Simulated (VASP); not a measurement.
Here is a VASP 6.6.1 calculation.

The input INCAR:

```
SYSTEM = SnS
  PREC = Accurate
  ENCUT = 520
  EDIFF = 1E-7
  ISMEAR = 0
  SIGMA = 0.1
  LREAL = .FALSE.
  LASPH = .TRUE.
  NELM = 80
  ALGO = Fast
  ISIF = 2
  LWAVE = .FALSE.
  LCHARG = .FALSE.
  GGA = PS
  NBANDS = 17
```

File KPOINTS:

```
Automatic mesh
0
G
  8 8 8
  0 0 0
```

The input POSCAR:

```
SnS
1.0
    0.0000000000      2.9000000000      2.9000000000
    2.9000000000      0.0000000000      2.9000000000
    2.9000000000      2.9000000000      0.0000000000
Sn S
1 1
Direct
    0.5000000000      0.5000000000      0.5000000000
    0.0000000000      0.0000000000      0.0000000000
```

Potentials or basis: VASP PAW PBE potentials, release 64 (Sn_d, S).

Launch:

```sh
$ cat potpaw_PBE.64/Sn_d/POTCAR potpaw_PBE.64/S/POTCAR > POTCAR
$ mpirun -np 1 vasp_std > vasp.out
```

(1) Estimate the pressure.

(2) Predict the band gap on the k mesh.

Results:

(1) -1.8 GPa.

(2) 0.67 eV, indirect (least direct gap 0.72 eV).

Caveat: the PAW data sets were made with another functional, which shifts forces and pressure a little; spin-orbit coupling is left out, which moves the levels of the heavy elements.

Cost: the PBEsol single point behind this (2 atoms in its input) took 16 s of wall time on one MPI rank of Intel Xeon Platinum 8488C (Sapphire Rapids). The host was shared, so the time is rough.
